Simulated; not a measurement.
Crystal: CaC2.

```
CELL_PARAMETERS angstrom
1.94440 1.12260 3.95387
-1.94440 1.12260 3.95387
0.00000 -2.24520 3.95387
ATOMIC_POSITIONS crystal
Ca 0.00000 0.00000 0.00000
C 0.44709 0.44709 0.44709
C 0.55292 0.55292 0.55292
```

The cell comes from a database or a generator and needn't be the stable form of this composition.

Base run:

```yaml
Program: an electronic-structure code
Functional: r2SCAN
Potentials_or_basis: built-in PAW
Cutoff: "500 eV (not typed: the program's choice for these potentials)"
k_mesh: 5 × 5 × 5
Occupations: fermi-dirac, width 0.05 eV
Spin: no spin polarisation
```

Its results: band gap on the k mesh 3.48 eV, indirect (least direct gap 4.27 eV); pressure -1.9 GPa; largest force 0.690 eV/Å.

Q: After a change of settings the same cell gave: band gap on the k mesh 5.47 eV, indirect (least direct gap 6.12 eV); pressure -2.9 GPa; largest force 1.468 eV/Å. Which change was it?
A. functional from r2SCAN to PBE0; cutoff from 500 eV (not typed: the program's choice for these potentials) to 420 eV (not typed: the program's choice for these potentials)
B. functional from r2SCAN to PBEsol; cutoff from 500 eV (not typed: the program's choice for these potentials) to 420 eV (not typed: the program's choice for these potentials)
C. functional from r2SCAN to HSE06; cutoff from 500 eV (not typed: the program's choice for these potentials) to 420 eV (not typed: the program's choice for these potentials)
D. functional from r2SCAN to r2SCAN0

A: D.

r2SCAN0 gives the wider gap, since exact exchange removes part of the self-interaction.

Caveats: odd divisions of the mesh miss points on the zone boundary, where band edges often lie, so the gap on the mesh can be too wide; the PAW data sets come from PBE, with cores solved anew for the run's functional, which leaves a small shift of forces and pressure; the density of states is complete only up to the lowest level of the last band computed; forces of over 1 eV/Å show positions far from the minimum, so gaps and moduli don't describe the material at rest (some runs); the thresholds are loose for stress (some runs).

Cost: 6 timed runs behind this (inputs of 3 atoms) took 1.9 to 28 s of wall time each (median 12 s), on 2 threads of Arm Neoverse V1. Launch command: `dft run input.yaml --threads 2 --pin off --max-ram 5632MiB --backend cpu --events-out ev --progress --plain --runs-dir out`. The hosts were shared, and the program was a development build.
